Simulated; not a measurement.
Notes on a calculation: Ba₂N

**What was measured.** A measured cell of trigonal Ba2N (space group R-3m) at 293 K, from the Crystallography Open Database (2005), has a, c = 4.029, 22.425 Å and 35.03 Å³/atom.

Computed with an electronic-structure code (plane waves, PAW, 420 eV cutoff): PBE, scalar-relativistic, no spin polarisation, Γ-centred 10×10×10 mesh, 0.05 eV Gaussian smearing. The datasets are the program's generated set soft_2.

The chain of runs began from a cell as deposited in COD, expanded in volume.

Starting cell, 2 % under the database's volume:

```
Ba N
1.0
     2.00203    1.15587    7.38412
    -2.00203    1.15587    7.38412
     0.00000   -2.31174    7.38412
Ba N
2 1
Direct
  0.26690 0.26690 0.26690
  0.73310 0.73310 0.73310
  0.00000 0.00000 0.00000
```

The runs in order:

| run | level | k-mesh | kind | V (Å³/atom) | P (GPa) | E − E(final) (meV/atom) | gap on the mesh (eV) |
| --- | --- | --- | --- | --- | --- | --- | --- |
| 1 | PBE | 10×10×10 | cell and atoms relaxed | 35.46 | 0.0 | 0.0 | metal |

The cell is relaxed to zero pressure at this level.

The final structure (symmetry read at 0.01 Å). Symmetry: R-3m, No. 166, trigonal system. The conventional cell has a = 4.024 Å, b = 4.024 Å, c = 22.753 Å, α = 90.00°, β = 90.00°, γ = 120.00°. Ba (site symmetry 3m) is surrounded by 3 N at 2.76 Å. N (site symmetry -3m) is surrounded by 6 Ba at 2.76 Å. (Shells end 15 % past the nearest neighbour.)

| atom | site | symmetry | x | y | z |
| --- | --- | --- | --- | --- | --- |
| Ba | 6c | 3m | 0.3333 | 0.6667 | 0.9344 |
| N | 3a | -3m | 0.0000 | 0.0000 | 0.0000 |

At the final geometry the gap, band path included, is zero (metallic). The equation of state gives B0 = 18.5 GPa. Against the elements' standard states, run alike and uncorrected, the formation energy is -0.44 eV/atom. The runs in the table took roughly 1.5 core-minutes.

**Why it comes out so.**

With 25 valence electrons in the calculation's cell and no magnetic order, the bands, two electrons each, can't all be full or empty: band theory demands a metal. A formal count (Ba²⁺, N³⁻) leaves 1 electron a formula unit beyond the anions' closed shells. It goes into the bands above the anion p states, which fits the metal found.

**Against experiment.** PBE gives 4.024, 22.753 Å and 35.46 Å³/atom, +1.2 % in volume (+0.4 % in length) from the database's cell. The axes miss by −0.1 %, +1.5 %, so errors cancel in the volume. PBE usually overestimates volumes by a few per cent. The static lattice also lacks zero-point motion and thermal expansion, roughly 1.8 to 4.6 % in volume at 293 K by Grüneisen's rule, γ·3k_BT/(B0·V0) with γ of 1 to 2.5, so its own overestimate is larger than the figure.

Spin–orbit coupling, which matters for such heavy elements, is left out. Spin polarisation wasn't tried.

Hardware used for the timed run behind this: 4 threads of Arm Neoverse V2. The host was shared with other jobs. The program was a development build.
